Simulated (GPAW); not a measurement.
Runs of GPAW 26.7.0 on BaHg. It takes space group Pm-3m (No. 221, cubic). Conventional cell: a = 4.179 Å, b = 4.179 Å, c = 4.179 Å, α = 90.00°, β = 90.00°, γ = 90.00°. Hg (site symmetry m-3m) is surrounded by 8 Ba at 3.62 Å. Ba (site symmetry m-3m) is surrounded by 8 Hg at 3.62 Å. The cell comes from a database or a generator and needn't be the stable form of this composition.

```tsv
level	potentials or basis	eigensolver	pressure (GPa)
BLYP	PAW data sets generated in the run's folder for this functional, pw	davidson	2.8
r2SCAN	GPAW PAW data sets (gpaw-data 1.2.1), pw	-	0.2
PBEsol	PAW data sets generated in the run's folder for this functional, pw	-	(a)
RPBE	the program's PAW data sets (release 1.2.1) made for this functional, pw	-	(b)
revPBE	the program's PAW data sets (release 1.2.1) made for this functional, pw	-	1.9
LDA	the program's PAW data sets (release 1.2.1) made for this functional, pw	-	-2.5
```

Alike in all rows: task band structure; no spin polarisation; cell as given; k mesh 7 × 7 × 7; cutoff (eV) 600; smearing fermi-dirac 0.05 eV.

**Question.** Estimate the missing entries.

**Answer.** (a) -1.2; (b) 2.3.

Caveats: the PAW data sets were made with another functional, which shifts forces and pressure a little (some runs).

Runs at the PBE level aren't shown here.

Wall-clock times with 2 atoms in the input: BLYP band structure, 54 s; LDA band structure, 55 s; PBEsol band structure, 57 s; RPBE band structure, 58 s; revPBE band structure, 59 s; r2SCAN band structure, 2.3 min. They ran on one thread of Intel Xeon Platinum 8488C (Sapphire Rapids). This isn't a like-for-like benchmark. The hosts were shared with other jobs.
